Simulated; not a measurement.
# TiAl: the effect of functional

Crystal: TiAl.

```
CELL_PARAMETERS angstrom
3.17906 0.00000 0.00000
0.00000 3.17906 0.00000
0.00000 0.00000 3.17906
ATOMIC_POSITIONS crystal
Ti 0.00000 0.00000 0.00000
Al 0.50000 0.50000 0.50000
```

The cell comes from a database or a generator and needn't be the stable form of this composition.

Alike in all runs:

- Program: an electronic-structure code
- Task: band structure
- Potentials or basis: all-electron LAPW, scalar-relativistic
- Cutoff: 205 eV (chosen from the basis error)
- Basis error allowed: 0.001 eV/atom
- k mesh: 8 × 8 × 8
- Occupations: fermi-dirac, width 0.05 eV
- Spin: no spin polarisation

Task: One run gave: pressure -5.8 GPa. Which functional did it use?
A. PBEsol
B. LDA
C. r2SCAN

Result: B.

```tsv
functional	pressure (GPa)
PBEsol	-2.4
LDA	-5.8
r2SCAN	-0.7
```

Time and hardware: 3 timed runs behind this (inputs of 2 atoms) took 6.2 to 9.1 s of wall time each, on one thread of Arm Neoverse V2. The hosts were shared with other jobs. The program was a development build.
